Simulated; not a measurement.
Clean, relaxed (100) surface of Mo, space group Im-3m (No. 229) (top face towards +c; atoms held fixed, by place in the list: 1, 2):

```yaml
crystal:
  lattice:
    - [3.12931, 0.00000, 0.00000]
    - [0.00000, 3.12931, 0.00000]
    - [0.00000, 0.00000, 23.25861]
  atoms:
    - { symbol: Mo, position: [0.50000, 0.50000, 0.36546] }
    - { symbol: Mo, position: [0.00000, 0.00000, 0.43273] }
    - { symbol: Mo, position: [0.50000, 0.50000, 0.49830] }
    - { symbol: Mo, position: [0.00000, 0.00000, 0.56817] }
    - { symbol: Mo, position: [0.50000, 0.50000, 0.62744] }
```

Computed with an electronic-structure code, DFT PBEsol, scalar-relativistic, plane waves, PAW. Settings: cutoff 420 eV, Γ-centred mesh 9×9×1 on the computed 5-atom cell, Gaussian smearing of 0.10 eV; no spin polarisation. A dipole correction removes the field between periodic images along c.

E_ads counts from the clean slab and the free adsorbate (spin-polarised where it has unpaired electrons); negative means bound. With the adsorbate the cell is lengthened along c to keep the vacuum.

(1) CO is put at the hollow (over Mo) at (0.00, 0.00) site, one adsorbate per 9.8 Å². What structure does it relax to?

Each end is the local minimum or symmetric point that its start leads to. The slab is only 6.3 Å thick, so the energies aren't converged with thickness.

Results:

(1) E_ads = -2.27 eV. Contacts: C–Mo 2.31 Å, C–Mo 2.34 Å. Bonds within the adsorbate: C–O 1.23 Å.

```
Mo C O
1.0
     3.12931    0.00000    0.00000
     0.00000    3.12931    0.00000
     0.00000    0.00000   26.40861
Mo C O
5 1 1
Direct
  0.50000 0.50000 0.32186
  0.00000 0.00000 0.38111
  0.50000 0.50000 0.43903
  0.00000 0.00000 0.49789
  0.50000 0.50000 0.55677
  0.00000 0.00000 0.58532
  0.00000 0.00000 0.63186
```

Wall times, where recorded: PBEsol cell relaxation, 3 s on 2 threads; PBEsol relaxation (5 runs, 2 to 7 atoms), 34 to 73 s each on 1 to 2 threads. They ran on various Arm Neoverse and Intel Xeon processors (where recorded). Launch command of the longest: `dft run input.yaml --threads 1 --pin off --max-ram 2560MiB --backend cpu --events-out ev --progress --plain --runs-dir out`. Each time covers all that its run computed. Some hosts were shared, so the times are rough. The program was a development build.
